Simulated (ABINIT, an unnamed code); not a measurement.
# The equilibrium volume of 8 crystals: PBEsol beside LDA

Computed equilibrium volume (Å³/atom) at each level. Volumes are each level's own minimum, from an equation of state or a relaxation of the cell. Among the elements in a form other than the usual one at room conditions: As. Space groups are those of the starting cells. Not every cell is the stable form of its formula. Spin polarisation and spin-orbit coupling are off unless named.

- PBEsol: ABINIT (JTH PAW PBE v2.0, made for PBE) for HfO2, Ta2N, SnO, PtS2; ABINIT (PseudoDojo NC SR PBEsol v0.4.1 standard) for ZrTiN2, TiSi; ABINIT (PseudoDojo NC SR PBEsol v0.4 stringent) for Ti2O; the unnamed code (all-electron LAPW, scalar-relativistic) for As; cutoffs 544 to 1252 eV for plane waves; k meshes of 75 to 1000 points
- LDA: ABINIT (JTH PAW LDA v2.0) for ZrTiN2, HfO2, Ti2O, Ta2N, SnO, PtS2; ABINIT (PseudoDojo NC SR LDA v0.4.1 standard) for TiSi; the unnamed code (all-electron LAPW, scalar-relativistic) for As; cutoffs 544 to 1143 eV for plane waves; k meshes of 180 to 1000 points

| crystal | PBEsol | LDA |
| --- | --- | --- |
| ZrTiN2 (P4/mmm, 4 atoms) | 10.695 | 10.486 |
| HfO2 (P4_2/nmc, 6 atoms) | 10.819 | 10.501 |
| Ti2O (P-3m1, 3 atoms) | 11.889 | 11.600 |
| Ta2N (P-3m1, 3 atoms) | 13.226 | 12.958 |
| TiSi (Cmmm, 2 atoms) | 14.170 | 13.793 |
| SnO (P4/nmm, 4 atoms) | 17.250 | 16.433 |
| PtS2 (P-3m1, 3 atoms) | 17.440 | 16.596 |
| As (Pm-3m) | 19.417 | 19.060 |

LDA lies below PBEsol in 8 of 8 crystals, with a median shift of -2.5 % (-4.8 % for PtS2 to -1.8 % for As). The figures use the values as printed. Spin-orbit coupling, where left out, moves volumes and moduli of the heaviest elements a little. Meshes of this size aren't converged for the metals. LDA stands for any of its common fits to the electron gas. Columns can differ in potentials, cutoffs and meshes within a row, which adds scatter of its own. Where several set-ups ran one level, the entry is one near their median; a run lay far from it for As.

Wall times: PBEsol equation of state in the unnamed code, 18 s on one thread; LDA equation of state in the unnamed code, 25 s on one thread. The hosts were shared with other jobs. The unnamed code was a development build.
